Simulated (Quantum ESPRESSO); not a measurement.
The system is NaFeO2.

```
Fe Na O
1.0
     1.50900    0.87122    5.33705
    -1.50900    0.87122    5.33705
     0.00000   -1.74245    5.33705
Fe Na O
1 1 2
Direct
  0.50000 0.50000 0.50000
  0.00000 0.00000 0.00000
  0.23486 0.23486 0.23486
  0.76514 0.76514 0.76514
```

The cell is a database's computed one.

A run of Quantum ESPRESSO 7.5 on this cell left the log below. Logs are shortened: lines on timing, memory, paths and dates and some standing lists are left out, and cuts for length are marked.

```text
This program is part of the open-source Quantum ESPRESSO suite
     for quantum simulation of materials; please cite
         "P. Giannozzi et al., J. Phys.:Condens. Matter 21 395502 (2009);
         "P. Giannozzi et al., J. Phys.:Condens. Matter 29 465901 (2017);
         "P. Giannozzi et al., J. Chem. Phys. 152 154105 (2020);
     in publications or presentations arising from this work. More details at

     file Fe.pbe-spn-kjpaw_psl.0.2.1.UPF: wavefunction(s)  3D renormalized
     file O.pbe-n-kjpaw_psl.0.1.UPF: wavefunction(s)  2P renormalized
     Message from routine setup:
     using ibrav=0 with symmetry is DISCOURAGED, use correct ibrav instead

     G-vector sticks info
     --------------------
     sticks:   dense  smooth     PW     G-vecs:    dense   smooth      PW
     Sum        3639    1183    393               104945    19683    3695

     Using Slab Decomposition

     bravais-lattice index     =            0
     lattice parameter (alat)  =      10.6095  a.u.
     unit-cell volume          =     284.0986 (a.u.)^3
     number of atoms/cell      =            4
     number of atomic types    =            3
     number of electrons       =        37.00
     number of Kohn-Sham states=           30
     kinetic-energy cutoff     =      64.0000  Ry
     charge density cutoff     =     782.0000  Ry
     scf convergence threshold =      8.0E-10
     mixing beta               =       0.3000
     number of iterations used =            8  plain     mixing
     Exchange-correlation= SLA  PW   PBX  PBC
                           (   1   4   3   4   0   0   0)

     celldm(1)=  10.609474  celldm(2)=   0.000000  celldm(3)=   0.000000
     celldm(4)=   0.000000  celldm(5)=   0.000000  celldm(6)=   0.000000

     crystal axes: (cart. coord. in units of alat)
               a(1) = (   0.268779   0.155180   0.950619 )
               a(2) = (  -0.268779   0.155180   0.950619 )
               a(3) = (   0.000000  -0.310359   0.950619 )

     reciprocal axes: (cart. coord. in units 2 pi/alat)
               b(1) = (  1.860265  1.074025  0.350649 )
               b(2) = ( -1.860265  1.074025  0.350649 )
[... 57 lines left out ...]
         1        Fe     tau(   1) = (   0.0000000  -0.0000000   1.4259291  )
         2        Na     tau(   2) = (   0.0000000   0.0000000   0.0000000  )
         3        O      tau(   3) = (   0.0000000  -0.0000000   0.6697907  )
         4        O      tau(   4) = (   0.0000000  -0.0000000   2.1820675  )

     number of k points=   116  Fermi-Dirac smearing, width (Ry)=  0.0037

     Number of k-points >= 100: set verbosity='high' to print them.

     Dense  grid:   104945 G-vectors     FFT dimensions: (  96,  96,  96)

     Smooth grid:    19683 G-vectors     FFT dimensions: (  60,  60,  60)

     Check: negative core charge=   -0.000011
     Generating pointlists ...
     new r_m :   0.1511 (alat units)  1.6029 (a.u.) for type    1
     new r_m :   0.1727 (alat units)  1.8318 (a.u.) for type    2
     new r_m :   0.1511 (alat units)  1.6029 (a.u.) for type    3

     Initial potential from superposition of free atoms

     starting charge      36.9933, renormalised to      37.0000
     Starting wfcs are   26 randomized atomic wfcs +    4 random wfcs

     Self-consistent Calculation

     iteration #  1     ecut=    64.00 Ry     beta= 0.30
     Davidson diagonalization with overlap
     ethr =  1.00E-02,  avg # of iterations =  4.7

     negative rho (up, down):  0.000E+00 9.864E-06
[... 163 lines left out ...]
     iteration # 15     ecut=    64.00 Ry     beta= 0.30
     Davidson diagonalization with overlap
     ethr =  3.97E-12,  avg # of iterations =  4.9

     negative rho (up, down):  0.000E+00 2.179E-04

     Magnetic moment per site  (integrated on atomic sphere of radius R)
     atom   1 (R=0.151)  charge= 13.1993  magn=  3.7580
     atom   2 (R=0.173)  charge=  8.0027  magn=  0.0093
     atom   3 (R=0.151)  charge=  5.6082  magn=  0.3571
     atom   4 (R=0.151)  charge=  5.6082  magn=  0.3571

     End of self-consistent calculation

     Number of k-points >= 100: set verbosity='high' to print the bands.

     the Fermi energy is     9.3953 ev

!    total energy              =    -508.04987525 Ry
     estimated scf accuracy    <          5.8E-10 Ry
     smearing contrib. (-TS)   =      -0.00109039 Ry
     internal energy E=F+TS    =    -508.04878486 Ry

     The total energy is F=E-TS. E is the sum of the following terms:
     one-electron contribution =    -238.18174087 Ry
     hartree contribution      =     137.15758650 Ry
     xc contribution           =     -64.26314963 Ry
     ewald contribution        =    -247.58007129 Ry
     one-center paw contrib.   =     -95.18140955 Ry

     total magnetization       =     4.85 Bohr mag/cell
     absolute magnetization    =     4.85 Bohr mag/cell

     convergence has been achieved in  15 iterations

     negative rho (up, down):  0.000E+00 2.179E-04

     Forces acting on atoms (cartesian axes, Ry/au):

     atom    1 type  1   force =     0.00000000    0.00000000    0.00000000
     atom    2 type  2   force =     0.00000000    0.00000000    0.00000000
     atom    3 type  3   force =    -0.00000000   -0.00000000    0.00709685
     atom    4 type  3   force =     0.00000000    0.00000000   -0.00709685

     Total force =     0.010036     Total SCF correction =     0.000016

     Computing stress (Cartesian axis) and pressure

     negative rho (up, down):  0.000E+00 2.179E-04
          total   stress  (Ry/bohr**3)                   (kbar)     P=       51.64
   0.00034271   0.00000000  -0.00000000           50.41        0.00       -0.00
  -0.00000000   0.00034271   0.00000000           -0.00       50.41        0.00
   0.00000000   0.00000000   0.00036773            0.00        0.00       54.09

=------------------------------------------------------------------------------=
   JOB DONE.
=------------------------------------------------------------------------------=
```

What input gives this log?

Single point with PBE, collinear spin, ferromagnetic start. The files as run (others can give the same):

pw.in
```
&CONTROL
  calculation = 'scf'
  prefix = 'pwscf'
  outdir = './tmp'
  pseudo_dir = './pseudo'
  tprnfor = .true.
  tstress = .true.
  disk_io = 'nowf'
/
&SYSTEM
  ibrav = 0
  nat = 4
  ntyp = 3
  ecutwfc = 64
  ecutrho = 782
  nbnd = 30
  occupations = 'smearing'
  smearing = 'fd'
  degauss = 0.00367493
  nspin = 2
  starting_magnetization(1) = 0.2812
  starting_magnetization(2) = 0
  starting_magnetization(3) = 0
/
&ELECTRONS
  conv_thr = 8d-10
  electron_maxstep = 120
  mixing_beta = 0.3
/
ATOMIC_SPECIES
Fe    55.8450 Fe.pbe-spn-kjpaw_psl.0.2.1.UPF
Na    22.9898 na_pbe_v1.5.uspp.F.UPF
O     15.9990 O.pbe-n-kjpaw_psl.0.1.UPF
CELL_PARAMETERS angstrom
   1.5090029946    0.8712232851    5.3370547170
  -1.5090029946    0.8712232851    5.3370547170
   0.0000000000   -1.7424465703    5.3370547170
ATOMIC_POSITIONS crystal
Fe     0.5000000000    0.5000000000    0.5000000000
Na     0.0000000000    0.0000000000    0.0000000000
O      0.2348611600    0.2348611600    0.2348611600
O      0.7651388400    0.7651388400    0.7651388400
K_POINTS automatic
10 10 10 0 0 0
```

Potentials or basis: SSSP 1.3 efficiency PBE.
Command:
```bash
$ OMP_NUM_THREADS=1 pw.x -in pw.in > pw.out
```

Caveat: a cell with one magnetic atom can't hold antiferromagnetic order, which such compounds often take.

Run time: the PBE single point behind this (4 atoms in its input) took 20 min on one thread of Arm Neoverse V1. The host was shared with other jobs.
